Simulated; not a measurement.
Wanted: the native input for a run.

* Task: single point
* Functional: PBEsol
* Potentials or basis: JTH PAW
* Cutoff: 1950 eV (not typed: the program's choice for these potentials)
* k mesh: 7 × 7 × 4
* Occupations: fermi-dirac, width 0.05 eV
* Spin: collinear spin, ferromagnetic start
* Starting moments: [7.0, 0.0, 0.0, 0.0, 0.0] μB

EuZn2Sb2:

```
CELL_PARAMETERS angstrom
4.51087 0.00000 0.00000
-2.25543 3.90652 0.00000
0.00000 0.00000 7.52255
ATOMIC_POSITIONS crystal
Eu 0.00000 0.00000 0.00000
Sb 0.33333 0.66667 0.26743
Sb 0.66667 0.33333 0.73257
Zn 0.33333 0.66667 0.63850
Zn 0.66667 0.33333 0.36150
```

The cell is a database's computed one.

The input as run:

input.yaml

```yaml
crystal:
  lattice:
    - [4.5108652591, 0.0, 0.0]
    - [-2.2554326296, 3.9065239075, 0.0]
    - [0.0, 0.0, 7.52254615]
  atoms:
    - { symbol: Eu, position: [0.0, 0.0, 0.0], spin: 7.0 }
    - { symbol: Sb, position: [0.3333333333, 0.6666666667, 0.26742567] }
    - { symbol: Sb, position: [0.6666666667, 0.3333333333, 0.73257433] }
    - { symbol: Zn, position: [0.3333333333, 0.6666666667, 0.63849701] }
    - { symbol: Zn, position: [0.6666666667, 0.3333333333, 0.36150299] }
hamiltonian:
  xc: pbesol
  pseudopotentials: { kind: paw, source: jth, xc_functional: pbe }
magnetization:
  spin_polarized: true
kpoints:
  mp_grid: { grid: [7, 7, 4] }
scf:
  occupations: { method: fermi_dirac, width: 0.05 }
output:
  forces: true
  stress: true
  eigenvalues: true
  write_density: true
  write_potential: true
  elf: true
  volumetric_format: npy
```

Potentials or basis: JTH PAW.

The run is started by

```bash
$ dft run input.yaml --threads 2 --pin off --max-ram 5632MiB --backend cpu --events-out ev --progress --plain --runs-dir out
```

It gave:

```
Pressure               : -2.4 GPa
Largest force          : 0.097 eV/Å
Band gap on the k mesh : none (metal or under the smearing width)
Net moment             : 6.93 μB per cell
Absolute moment        : 7.11 μB per cell
Site moments           : Eu +6.77; Sb -0.02; Zn -0.00 μB
```

Caveat: spin-orbit coupling is left out, which moves the levels of the heavy elements; a cell with one magnetic atom can't hold antiferromagnetic order, which such compounds often take; without U or exact exchange the f levels are misplaced, which can close gaps and shift moments and volumes.

Run time: 98 s on 2 threads of Intel(R) Xeon(R) 6975P-C (Granite Rapids), with other jobs on the host, peak memory 3.4 GiB.
